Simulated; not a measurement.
# Re3B (Cmcm): equation of state

An exercise on one series of results from a longer session: the logs are not shown, and one member is left open.

Computed with an electronic-structure code (DFT r²SCAN, scalar-relativistic, plane waves, PAW, unless a step's input says otherwise).

### The system as given

Symmetry: Cmcm, No. 63, orthorhombic system. Conventional cell: a = 2.895 Å, b = 9.342 Å, c = 7.286 Å, α = 90.00°, β = 90.00°, γ = 90.00°. Re (site symmetry m2m) is surrounded by 2 B at 2.21 Å. Re (site symmetry m) has 3 B at 2.24 to 2.56 Å as nearest neighbours. B (site symmetry m2m) is surrounded by 8 Re at 2.21 to 2.56 Å.

As a file:

```
Re B
1.0
     1.44734   -4.67105    0.00000
     1.44734    4.67105    0.00000
     0.00000    0.00000    7.28633
Re B
6 2
Cartesian
  1.4473 -0.7092 1.8216
  1.4473 0.7092 5.4647
  1.4473 -3.4267 0.4746
  1.4473 3.4267 4.1177
  1.4473 3.4267 6.8118
  1.4473 -3.4267 3.1686
  1.4473 2.2935 1.8216
  1.4473 -2.2935 5.4647
```

An earlier run at r²SCAN left this cell at 12.315 Å³/atom and 0.00 GPa (12×12×6 mesh).

Volume factors to run: 0.980, 1.020, 0.960, 1.040.

Set-up of the first run:

input.yaml reads:

```yaml
crystal:
  lattice:
    - [1.4376256435, -4.6397042914, 0.0]
    - [1.4376256435, 4.6397042914, 0.0]
    - [0.0, 0.0, 7.2374238901]
  atoms:
    - { symbol: Re, position: [0.5759130312, 0.4240869688, 0.25] }
    - { symbol: Re, position: [0.4240869688, 0.5759130312, 0.75] }
    - { symbol: Re, position: [0.8667969872, 0.1332030128, 0.0651290852] }
    - { symbol: Re, position: [0.1332030128, 0.8667969872, 0.5651290852] }
    - { symbol: Re, position: [0.1332030128, 0.8667969872, 0.9348709148] }
    - { symbol: Re, position: [0.8667969872, 0.1332030128, 0.4348709148] }
    - { symbol: B, position: [0.2544936825, 0.7455063175, 0.25] }
    - { symbol: B, position: [0.7455063175, 0.2544936825, 0.75] }
basis:
  ecutwfc: 500
  ecutrho_ratio: 4
kpoints:
  mp_grid: { grid: [12, 12, 6] }
hamiltonian:
  xc: r2scan
scf:
  occupations: { method: gaussian, width: 0.05 }
output:
  forces: true
  stress: true
  eigenvalues: true
relax:
  f_tol: 0.01
  max_steps: 40
  cell: { stress_tol: 0.1, fix: [volume] }
```

Command:

```sh
> dft run input.yaml --threads 4 --pin off --max-ram 10240MiB --backend cpu --events-out ev --progress --plain --runs-dir out
```

Among the steps run: Scaling the volume by 0.980; Scaling the volume by 1.020; At 0.960 of the relaxed volume; At 1.040 of the relaxed volume.

One of the session's tables, all rows but one given; the rest of the session is left out.

It belongs to the step «The fit». 

| volume (Å³/atom) | energy (meV/atom) | pressure (GPa) |
| --- | --- | --- |
| 11.822 | 25.88 | 17.46 |
| 12.069 | ? | ? |
| 12.315 | 0.00 | 0.00 |
| 12.561 | 5.78 | -7.40 |
| 12.808 | 22.32 | -14.02 |

Q: Estimate the row for volume (Å³/atom) = 12.069 from the others.

Worked estimate for «energy (meV/atom)». A straight line through the neighbours (11.822, 25.88) and (12.315, 0.00) gives 25.88 + (0.00 − 25.88) × (12.069 − 11.822) / (12.315 − 11.822) = 12.91; a parabola fitted to 3 rows on both sides gives 6.67.

**Answer.** energy (meV/atom): 6.24; pressure (GPa): 8.25. In «energy (meV/atom)» the line misses by +6.67 and the parabola by +0.43.

Wall times with 8 atoms in the input, where recorded: r2SCAN fixed-volume relaxation (4 runs), 54 to 72 s each; r2SCAN single point, 95 s. They ran on 4 threads of Intel Xeon Platinum 8488C (Sapphire Rapids). The times give a sense of scale, and aren't a controlled comparison. The hosts were shared, and the program was a development build.
